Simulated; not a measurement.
# BaTiO3 (P1): notebook

One crystal, BaTiO3, is run at these levels: PBEsol, r2SCAN; tasks: band structure.

Everything below comes from runs of the program. Logs are shortened: lines on timing, memory, paths and dates and some standing lists are left out, and cuts for length are marked.

## Step 1: The crystal as given

The typed cell holds 10 atoms: a = 4.004 Å, b = 5.655 Å, c = 5.670 Å, α = 90.00°, β = 90.21°, γ = 90.00°.

## Step 2: Band structure, PBEsol, spin-orbit coupling, no magnetisation

File input.yaml:

```yaml
crystal:
  lattice:
    - [-2.82766816, -1.63255497, -2.31773161]
    - [2.82766816, -4.89766492, 0.0]
    - [-2.82766816, -1.63255497, 4.63546322]
  atoms:
    - { symbol: Ba, position: [0.01574546, 0.99510673, 0.97325899] }
    - { symbol: Ba, position: [0.98425454, 0.50489327, 0.52674101] }
    - { symbol: Ti, position: [0.50385971, 0.9895382, 0.503622] }
    - { symbol: Ti, position: [0.46814029, 0.5104618, 0.024378] }
    - { symbol: O, position: [0.53055, 0.23162339, 0.73315727] }
    - { symbol: O, position: [0.48625, 0.75827661, 0.23994273] }
    - { symbol: O, position: [0.47921711, 0.75734423, 0.73348461] }
    - { symbol: O, position: [0.53758289, 0.25275577, 0.23961539] }
    - { symbol: O, position: [0.99088784, 0.02893112, 0.47950327] }
    - { symbol: O, position: [0.04611216, 0.47106888, 0.00369673] }
hamiltonian:
  xc: pbesol
  pseudopotentials: { kind: paw_fr }
magnetization:
  noncollinear: true
  spin_orbit: true
kpoints:
  mp_grid: { grid: [7, 5, 5] }
  band_path:
    path:
      - [[0.0, 0.0, 0.0], [0.0, 0.0, 0.5], [-0.4987186014, 0.0, 0.502576104], [-0.5, 0.0, 0.5], [-0.5, 0.5, 0.5], [-0.5012813986, 0.5, 0.497423896], [-0.5, 0.5, 0.0], [-0.5, 0.0, 0.0], [-0.5012813986, 0.0, 0.497423896]]
      - [[-0.4987186014, 0.5, 0.502576104], [0.0, 0.5, 0.5], [0.0, 0.5, 0.0]]
      - [[0.0, 0.0, 0.5], [0.0, 0.5, 0.5]]
    npoints: 10
scf:
  occupations: { method: fermi_dirac, width: 0.05 }
  n_extra_bands: 25
output:
  forces: true
  stress: true
  eigenvalues: true
  fatbands: true
  write_density: true
  write_potential: true
  elf: true
  volumetric_format: npy
```

Potentials or basis: built-in PAW.

Launch:

```
> dft run input.yaml --threads 4 --pin off --max-ram 11264MiB --backend cpu --events-out ev --progress --plain --runs-dir out
```

Output:

```text
Warning: RAYON_NUM_THREADS=4 ignored (pool sized by the plan → 4); use --threads N
scf.n_extra_bands = 25 over 80 filled bands (N_el = 80.0): the run solves 105 bands
Engine: dft, aarch64-unknown-linux-gnu
Pseudopotentials: kind: paw_fr
Pseudopotential: Ba, paw_fr, valence charge 10, recommended cutoff 420 eV (normal), Ba.paw#standard-fr
Pseudopotential: Ti, paw_fr, valence charge 12, recommended cutoff 420 eV (normal), Ti.paw#standard-fr
Pseudopotential: O, paw_fr, valence charge 6, recommended cutoff 420 eV (normal), O.paw#standard-fr
Functional definition: PBEsol
  exchange = pbesol_x
  correlation = pbesol_c
non-collinear run that drives no moment, with spin-orbit: no starting moment large enough to seed its density (crystal.atoms[].spin), no starting occupations that ask for one, no magnetisation constraint and no magnetic field, so the semilocal B_xc is pinned to zero
Crystal: 10 atoms, lattice volume = 128.393 Å³
Basis set: ecut = 420 eV, 2497 PW (Γ), exchange–correlation on 54×80×80 points (8 copies of the dense FFT grid, shifted against one another)
Bands: 105, of which v1, the nominal top of the filled ones, is band 80 counted from 1 (79 counted from 0)
Symmetry: 1 space group operations + 1 with time reversal
Magnetic group: BNS 1.2 (UNI 2), of the structure as read, at distance tolerance 5.0e-5 Å
k-points: 88 of 175 (time reversal used)
Projection manifold: j_resolved (fully-relativistic pseudo-atomic orbitals)
Non-local potential: Ba, projectors of the file, l = 0: 3, l = 1: 4, l = 2: 4, l = 3: 4
Non-local potential: Ti, projectors of the file, l = 0: 3, l = 1: 4, l = 2: 6, l = 3: 2
Non-local potential: O, projectors of the file, l = 0: 2, l = 1: 4, l = 2: 2
PAW form: soft (Blöchl's): semilocal exchange-correlation on the pseudo side does not see the compensation charge
PAW frozen core: Ba, regenerated for the run's functional, and the local potential with it (the file was generated under x = pbe(κ = 0.804, μ = 0.2195149727645171), c = pbe(β = 0.06672455060314922))
PAW frozen core: Ti, regenerated for the run's functional, and the local potential with it (the file was generated under x = pbe(κ = 0.804, μ = 0.2195149727645171), c = pbe(β = 0.06672455060314922))
PAW frozen core: O, regenerated for the run's functional, and the local potential with it (the file was generated under x = pbe(κ = 0.804, μ = 0.2195149727645171), c = pbe(β = 0.06672455060314922))
PAW one-centre angular grid: Ba, 194 points (default); XC on 64 Gauss nodes
PAW one-centre angular grid: Ti, 590 points (default); XC on 96 Gauss nodes
PAW one-centre angular grid: O, 110 points (default); XC on 64 Gauss nodes
Initial density: superposition of atomic densities (chi_scale 0.1, normalization cell, long waves kept (reshape's long-wave potential 0.02 eV rms))
Initial wavefunctions: pseudopotential atomic-orbital guess
Functional: x = pbesol(κ = 0.804, μ = 0.12345679012345678), c = pbesol(β = 0.046)
SCF iter   1: F=—  HF=-20064.544079 eV  |F-HF|=—  |Δ(HF+E_count)|=         —  Δρ=5.77e-2  dr2=4.25e0  dr2_m=0.00e0 (ungated)  ethr=3.10e-3  |M|=0.00e0 ∫|m|=0.00e0 μB  |m|>n=0.0e0 m-floor=0.0e0 τ_xc=0.0e0  β_m=0.30  ⟨swp⟩=7.8  Hψ=49622  notcnv=0  defer=206
preconditioner: auto → Resta (q_TF=auto, 2.521 Å⁻¹)  ε∞=5.5  [insulator: Δε(μ)=2.168 eV  Ē_g=11.925 eV  σ=0.050 eV  W_gap=1.00  n_scr=38 (ndim 8)  ℏωp=25.4 eV  f_vac=0.000  D(μ)=0.00/eV (n_scr^D=0)  ε∞_Penn≈5.5]
[... 21 lines left out ...]
  site 3: m = (+0.0000, +0.0000, +0.0000) μB, |m| = 0.0000 μB  (R = 0.70 Å)
  site 4: m = (+0.0000, +0.0000, +0.0000) μB, |m| = 0.0000 μB  (R = 0.78 Å)
  site 5: m = (+0.0000, +0.0000, +0.0000) μB, |m| = 0.0000 μB  (R = 0.77 Å)
  site 6: m = (+0.0000, +0.0000, +0.0000) μB, |m| = 0.0000 μB  (R = 0.76 Å)
  site 7: m = (+0.0000, +0.0000, +0.0000) μB, |m| = 0.0000 μB  (R = 0.79 Å)
  site 8: m = (+0.0000, +0.0000, +0.0000) μB, |m| = 0.0000 μB  (R = 0.81 Å)
  site 9: m = (+0.0000, +0.0000, +0.0000) μB, |m| = 0.0000 μB  (R = 0.70 Å)
Free energy (F): -20063.507756 eV
Harris-Foulkes:  -20063.507756 eV  (|F-HF|=1.15e-9)
Internal energy: -20063.507756 eV  (E = F + TS)
E sigma→0 (E₀):  -20063.507756 eV
Fermi energy:    11.491329 eV
--- Per-component energies (eV) ---
  E_band       = -286.386588
  E_kinetic    = 1941.176009
  E_local      = -4277.928803  (includes V_loc(G=0)·N_el)
  E_nonlocal   = 415.595524
  E_hartree    = 1671.906503
  E_xc         = -973.191023
  E_vxc        = -1086.991660  (∫ρ·V_xc dr)
  E_paw        = -13244.232878  (= ΣΔE_a)
  E_vpaw       = -622.067821  (= ΣTr[D̂ρ^β])
  E_aug_tail   = 0.014835  (compensation charges beyond the density's cutoff)
  E_ewald      = -5597.644013
  E_core_change = 0.796091  (= ΣΔE_core)
  E_smearing   = -0.000000  (= −TS)
  E_closure    = 0.000000  (closes the sum)
  Σ components = -20063.507756   (vs F -20063.507756, Δ=0.00e0)
--- Forces (eV/Å), atoms counted from 1 ---
  atom   1  Ba     0.24379590    -0.90157477     1.14915627
  atom   2  Ba    -0.05130633     1.01792704    -0.86005355
  atom   3  Ti     1.52560534    -2.11903848    -0.66337037
  atom   4  Ti    -2.96003395     0.74065606    -0.74668536
  atom   5  O      0.66119575    -0.43066549     0.76287868
  atom   6  O     -0.40220609     0.34467411    -0.43849306
  atom   7  O     -1.29592001     0.50952910     0.18583080
  atom   8  O      1.29774425    -0.33588654    -0.16205166
  atom   9  O     -1.30340253     0.83765594    -0.19893607
  atom  10  O      2.28451103     0.33669380     0.97167243
  max |Σ_I F_I| component: 5.19e-5 eV/Å
--- Stress (GPa, compression-positive) ---
        2.950947       1.379379       2.023486
        1.379380       1.330617      -0.369614
        2.023486      -0.369614       2.342274
  P = ⅓ Tr σ = 2.2079 GPa (22.079 kbar)
--- Band table (eV; the first three rows and the last of 88) ---
  k-point 0: bands = ["-45.7360", "-45.7360", "-45.7165", "-45.7165", "-22.6478", "-22.6478", "-22.5801", "-22.5801", "-22.0415", "-22.0415", "-21.9699", "-21.9699", "-21.8865", "-21.8865", "-21.8710", "-21.8710", "-14.5150", "-14.5150", "-14.2644", "-14.2644", "-6.7462", "-6.7462", "-6.5061", "-6.5061", "-6.3167", "-6.3167", "-5.9585", "-5.9585", "-5.5253", "-5.5253", "-5.3240", "-5.3240", "-1.0676", "-1.0676", "-0.9217", "-0.9217", "0.7215", "0.7215", "0.8564", "0.8564", "0.9021", "0.9021", "1.1713", "1.1713", "5.8895", "5.8895", "6.0529", "6.0529", "6.3840", "6.3840", "7.0802", "7.0802", "7.1583", "7.1583", "7.7571", "7.7571", "7.9368", "7.9368", "8.0413", "8.0413", "8.2012", "8.2012", "8.4504", "8.4504", "8.5414", "8.5414", "8.9988", "8.9988", "9.1155", "9.1155", "9.2689", "9.2689", "9.7848", "9.7848", "9.9441", "9.9441", "10.0690", "10.0690", "10.2571", "10.2571", "12.5615", "12.5615", "12.7466", "12.7466", "12.8278", "12.8278", "14.1163", "14.1163", "14.2613", "14.2613", "14.4512", "14.4512", "14.7864", "14.7864", "14.8687", "14.8687", "15.1747", "15.1747", "15.2214", "15.2214", "15.5564", "15.5564", "17.0990", "17.0990", "17.9278"]
  k-point 1: bands = ["-45.7359", "-45.7359", "-45.7165", "-45.7165", "-22.6471", "-22.6468", "-22.5812", "-22.5809", "-22.0419", "-22.0412", "-21.9681", "-21.9670", "-21.8875", "-21.8873", "-21.8734", "-21.8729", "-14.4966", "-14.4965", "-14.2762", "-14.2761", "-6.7685", "-6.7675", "-6.5507", "-6.5396", "-6.3290", "-6.3195", "-5.9712", "-5.9646", "-5.5287", "-5.5204", "-5.3028", "-5.2998", "-1.0483", "-1.0191", "-0.9162", "-0.8961", "0.7316", "0.7886", "0.8619", "0.8889", "0.9464", "1.0076", "1.1522", "1.1810", "6.0495", "6.0528", "6.2446", "6.2470", "6.5001", "6.5031", "7.1320", "7.1503", "7.2134", "7.2300", "7.5816", "7.6872", "7.7306", "7.8491", "7.9092", "7.9387", "8.0967", "8.1200", "8.1976", "8.2149", "8.5377", "8.5622", "8.7236", "8.7345", "9.0758", "9.0835", "9.2812", "9.3034", "9.5844", "9.6014", "9.7904", "9.8101", "9.9497", "9.9752", "10.1047", "10.1328", "12.7542", "12.7729", "12.8491", "12.8604", "12.9619", "12.9683", "13.9878", "13.9961", "14.1789", "14.1851", "14.3207", "14.3281", "14.9610", "14.9637", "15.1031", "15.1055", "15.4595", "15.4625", "15.5044", "15.5068", "15.6474", "15.6528", "17.4262", "17.4351", "17.8179"]
  k-point 2: bands = ["-45.7359", "-45.7359", "-45.7166", "-45.7166", "-22.6455", "-22.6453", "-22.5827", "-22.5825", "-22.0419", "-22.0415", "-21.9638", "-21.9630", "-21.8895", "-21.8893", "-21.8765", "-21.8762", "-14.4606", "-14.4605", "-14.3012", "-14.3012", "-6.8143", "-6.8140", "-6.5967", "-6.5914", "-6.3369", "-6.3320", "-5.9813", "-5.9783", "-5.5198", "-5.5160", "-5.2797", "-5.2783", "-0.9898", "-0.9680", "-0.8933", "-0.8773", "0.8013", "0.8370", "0.8917", "0.9154", "1.0557", "1.0862", "1.2024", "1.2209", "6.3869", "6.3924", "6.6718", "6.6838", "6.8529", "6.8648", "7.0807", "7.1136", "7.2877", "7.3079", "7.4092", "7.4346", "7.5591", "7.5920", "7.6720", "7.7087", "7.7551", "7.7739", "7.9534", "7.9969", "8.1943", "8.2166", "8.5184", "8.5340", "9.0996", "9.1042", "9.2090", "9.2160", "9.3351", "9.3445", "9.6158", "9.6221", "9.7984", "9.8376", "9.8739", "9.9095", "13.0437", "13.0616", "13.1879", "13.1910", "13.3294", "13.3404", "13.6908", "13.7007", "13.8960", "13.9002", "13.9975", "14.0051", "15.1796", "15.1829", "15.4694", "15.4736", "15.9249", "15.9276", "16.1705", "16.1726", "16.4373", "16.4457", "17.1189", "17.1222", "17.3053"]
  k-point 87: bands = ["-45.7351", "-45.7351", "-45.7156", "-45.7156", "-22.6707", "-22.6694", "-22.5933", "-22.5924", "-22.0634", "-22.0627", "-21.9657", "-21.9641", "-21.9218", "-21.9212", "-21.8733", "-21.8723", "-14.3743", "-14.3742", "-14.2164", "-14.2163", "-6.8383", "-6.8344", "-6.2763", "-6.2697", "-6.2006", "-6.1906", "-5.7220", "-5.7154", "-5.4496", "-5.4414", "-5.2845", "-5.2766", "-1.4212", "-1.3959", "-0.8648", "-0.8360", "0.2391", "0.2740", "0.3648", "0.3964", "1.0388", "1.0870", "1.1535", "1.1741", "5.8597", "5.8624", "6.1983", "6.2044", "6.5808", "6.5904", "6.7139", "6.7203", "6.7648", "6.7853", "7.0261", "7.0602", "7.3169", "7.3493", "7.4702", "7.4994", "7.6643", "7.7453", "7.7862", "7.8966", "8.0064", "8.0688", "8.5240", "8.5569", "8.8804", "8.9004", "9.1352", "9.1494", "9.3038", "9.3124", "9.9015", "9.9098", "9.9715", "9.9764", "10.3093", "10.3127", "13.0965", "13.1107", "13.8848", "13.8986", "13.9207", "13.9375", "14.3816", "14.3957", "14.4427", "14.4498", "14.5695", "14.5753", "15.1175", "15.1242", "16.3506", "16.3628", "16.9759", "16.9849", "17.1242", "17.1320", "17.4419", "17.4579", "17.7026", "17.7176", "17.8604"]
```

Run time: 7.1 min. Hardware: 4 threads of Arm Neoverse V1, shared host; peak memory 2.8 GiB.

What came out:

| Property | Result |
| --- | --- |
| Free energy | -20063.5078 eV |
| Pressure | 2.2 GPa |
| Largest force | 3.141 eV/Å |
| Band gap on the k mesh | 2.24 eV, indirect (least direct gap 2.30 eV) |
| Band gap along the path | 2.20 eV, indirect (least direct gap 2.30 eV) |

Forces on the atoms (eV/Å):
```
Ba   0.244 -0.902  1.149
Ba  -0.051  1.018 -0.860
Ti   1.526 -2.119 -0.663
Ti  -2.960  0.741 -0.747
O    0.661 -0.431  0.763
O   -0.402  0.345 -0.438
O   -1.296  0.510  0.186
O    1.298 -0.336 -0.162
O   -1.303  0.838 -0.199
O    2.285  0.337  0.972
```

Levels at the corners of the path, in eV from the valence-band top:
| point | band 78 | band 79 | band 80 | band 81 | band 82 | band 83 |
| --- | --- | --- | --- | --- | --- | --- |
| Γ | -0.29 | -0.10 | -0.10 | 2.20 | 2.20 | 2.39 |
| Y | -0.56 | -0.52 | -0.52 | 2.78 | 2.78 | 2.89 |
| H | -0.40 | -0.12 | -0.12 | 3.29 | 3.29 | 3.47 |
| C | -0.40 | -0.12 | -0.12 | 3.29 | 3.29 | 3.47 |
| E | -0.18 | -0.01 | -0.01 | 3.56 | 3.56 | 3.64 |
| M1 | -0.18 | -0.01 | -0.01 | 3.56 | 3.56 | 3.64 |
| A | -0.41 | -0.17 | -0.17 | 3.17 | 3.17 | 3.55 |
| X | -0.12 | 0.00 | 0.00 | 2.33 | 2.33 | 3.55 |
| H1 | -0.40 | -0.12 | -0.12 | 3.29 | 3.29 | 3.47 |
| M | -0.18 | -0.01 | -0.01 | 3.56 | 3.56 | 3.64 |
| D | -0.87 | -0.43 | -0.43 | 2.48 | 2.48 | 2.50 |
| Z | -0.43 | -0.26 | -0.26 | 2.63 | 2.63 | 2.92 |
| Y | -0.56 | -0.52 | -0.52 | 2.78 | 2.78 | 2.89 |
| D | -0.87 | -0.43 | -0.43 | 2.48 | 2.48 | 2.50 |

Caveat: the pressure holds a Pulay correction of +0.6 GPa for the finite cutoff; the PAW data sets come from PBE, with cores solved anew for the run's functional, which leaves a small shift of forces and pressure; forces of over 1 eV/Å show positions far from the minimum, so gaps and moduli don't describe the material at rest.

(Continued in part 2 of 2.)
